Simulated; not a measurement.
**TiO2: a two-dimensional strain map**

Aim: for TiO2, map the energy over biaxial and axial strain.

Program: an electronic-structure code. Level of theory: DFT r2SCAN, scalar-relativistic, plane waves, PAW. These are calculated values, not measurements.

1 further run of the same task is left out (set aside as unsound or not needed).

### Step 1. The system as given

The structure is tetragonal, space group I4_1/amd (No. 141). Conventional cell: a = 3.778 Å, b = 3.778 Å, c = 9.583 Å, α = 90.00°, β = 90.00°, γ = 90.00°. Ti (site symmetry -4m2) has 6 O at 1.93 to 1.99 Å as nearest neighbours. Around O (site symmetry 2mm) lie 3 Ti at 1.93 to 1.99 Å.

As a file:

```
CELL_PARAMETERS angstrom
-1.88897 1.88897 4.79140
1.88897 -1.88897 4.79140
1.88897 1.88897 -4.79140
ATOMIC_POSITIONS crystal
Ti 0.00000 0.00000 0.00000
Ti 0.75000 0.25000 0.50000
O 0.20730 0.20730 0.00000
O 0.95730 0.45730 0.50000
O 0.54270 0.04270 0.50000
O 0.79270 0.79270 0.00000
```

It is the result of an earlier relaxation at this level (volume 11.40 Å³/atom; gap on the mesh: 2.57 eV).

### Step 2. Zero of energy

Reference values: F = -7292.6632 eV; pressure 0.00 GPa; largest force 0.003 eV/Å; gap on the mesh 2.57 eV. It was computed beforehand with the settings of the runs below.

### Step 3. Setting up a two-dimensional strain map

The cell is strained by p along both x and y and by q along z, with fractional coordinates fixed.

### Step 4. p = -0.030, q = -0.030

Input file input.yaml:

```yaml
crystal:
  lattice:
    - [-1.8323030467, 1.8323030467, 4.647656941]
    - [1.8323030467, -1.8323030467, 4.647656941]
    - [1.8323030467, 1.8323030467, -4.647656941]
  atoms:
    - { symbol: Ti, position: [0.0, 0.0, 0.0] }
    - { symbol: Ti, position: [0.75, 0.25, 0.5] }
    - { symbol: O, position: [0.2073045411, 0.2073045411, 0.0] }
    - { symbol: O, position: [0.9573045411, 0.4573045411, 0.5] }
    - { symbol: O, position: [0.5426954589, 0.0426954589, 0.5] }
    - { symbol: O, position: [0.7926954589, 0.7926954589, 0.0] }
basis:
  ecutwfc: 500
kpoints:
  mp_grid: { grid: [8, 8, 8] }
hamiltonian:
  xc: r2scan
scf:
  occupations: { method: gaussian, width: 0.05 }
output:
  forces: true
  stress: true
  eigenvalues: true
```

Command:

```bash
> dft run input.yaml --threads 2 --pin off --max-ram 5120MiB --backend cpu --events-out ev --progress --plain --runs-dir out
```

The session goes on with these runs: point p = -0.030, q = 0.000; At p = -0.030, q = 0.030; p = 0.000, q = -0.030; At p = 0.000, q = 0.030; At p = 0.030, q = -0.030; point p = 0.030, q = 0.000; point p = 0.030, q = 0.030; point p = -0.030, q = -0.015; At p = -0.030, q = 0.015.

What does the calculation give? Wanted: highest point; lowest point away from the origin.

**Answer**, as computed:

| quantity | value |
| --- | --- |
| highest point | 72.3 meV/atom at (p, q) = (-0.030, -0.030) |
| lowest point away from the origin | 11.7 meV/atom at (0.000, 0.030) |

What this shows: The undisturbed cell is the lowest computed point. At |p| = |q| = 0.030, points where p and q have the same sign cost 65.9 meV/atom on average, those of opposite sign 27.9: stretching in the plane is cheaper with a contraction along z. The gap on the mesh runs from 2.32 to 2.82 eV over the map.

**Sources of the measured values.**

**Q: What are the cell and the bond lengths?**

A: Anatase is tetragonal, space group I4₁/amd, with compiled cell edges a = 3.7842 Å and c = 9.5146 Å [6]. A compiled EXAFS result, taken at the Ti K edge, puts the six nearest oxygens at an average of 1.97 Å from titanium [7]; the shell in fact consists of four shorter and two slightly longer bonds. The handbook density of 3.84 g/cm³ [8] is a little over 1% below what this cell implies for stoichiometric TiO₂. The density therefore suits a rough check only.

**Q: Where does direct optical absorption set in?**

A: Ellipsometry at 20 K on an undoped single crystal shows a sharp peak at 3.79 eV for light polarized perpendicular to c, with an Urbach tail below it, and a broader feature at 4.61 eV [5]. For light polarized along c the peak is at 4.13 eV [5]. The 3.79 and 4.13 eV peaks stay in place in a crystal n-doped to 2 × 10¹⁹ cm⁻³ [5]. The source reports strongly bound excitons in anatase [5], so the 3.79 eV peak is not the direct quasiparticle gap, which lies higher by roughly 0.2 eV. The smallest gap is indirect and lies below the peak.

**Q: Where are the Raman lines?**

A: In a commercial powder with crystallites of about 200 nm, excited at 514.5 nm, the Eg modes are at 143.0 (at 298 K), 197.8 and 638.4 cm⁻¹, and the lower B1g mode is at 394.8 cm⁻¹, all at room temperature and within ±0.6 cm⁻¹ [2]. A single position, 516.1 cm⁻¹, is given for both A1g and the upper B1g mode [2], so it cannot test the splitting between them.

**Q: How do the infrared modes respond to strain?**

A: Single-crystal values quoted from earlier work put the two transverse Eu modes at 262.0 and 435 cm⁻¹, and the A2u mode at 367 cm⁻¹ [9]. Epitaxial films on (110) NdGaO₃, stretched in the plane and compressed along c, have lower Eu frequencies at room temperature. In a 20 nm film strained by 1.67% along a and 1.44% along b, the lower mode is at 242.7 or 244.6 cm⁻¹, depending on polarization, and the upper one at 425.8 or 424.9 cm⁻¹ [9]. In films of 80 and 100 nm, with strains of 0.8% or less, the lower mode lies between 252.8 and 257.3 cm⁻¹ [9]. The source regards the shifts in these two films as equal within error, and argues from the small Eu shifts that a dramatic softening of the A2u mode is unlikely [9].

**Q: What is its thermochemistry at room temperature?**

A: Compiled values give an enthalpy of formation from the elements of −224.6 kcal/mol at 298.15 K [1], a standard entropy of 49.9 J/(mol K) at 298 K [3] and a heat capacity Cp of 55.3 J/(mol K) at 298.15 K [4]. The enthalpy is too coarse a test for the energy difference between anatase and rutile, which is only a few kJ/mol.

Sources

[1] a printed reference work, on thermochemical properties of inorganic elements and compounds
[2] "Contactless Temperature Sensing at the Microscale Based on Titanium Dioxide Raman Thermometry" (2021, doi:10.3390/bios11040102)
[3] a printed reference work, on thermochemistry of titanium hydride, halides, oxides, carbide, nitride
[4] a printed reference work, on heat capacities of inorganic compounds
[5] "Strongly bound excitons in anatase TiO2 single crystals and nanoparticles" (2016, arXiv:1601.01244)
[6] a printed reference work, on octahedral connectivity and titanium dioxide polymorph structures
[7] a printed reference work, on structure of silica sonogels and aerogels
[8] a printed reference work, on physical properties and thermochemistry of common oxides
[9] "No clear evidence of ferroelectric order in tensile-strained anatase-TiO2 thin films grown on (110) NdGaO3 substrates" (2016, arXiv:1602.02571)

Timing: 11 of the runs behind this (r2SCAN single point; inputs of 6 atoms) took 22 to 40 s of wall time each (median 29 s), on 2 threads of AMD EPYC (Zen 3). The hosts were shared, so the times are rough. The program was a development build.
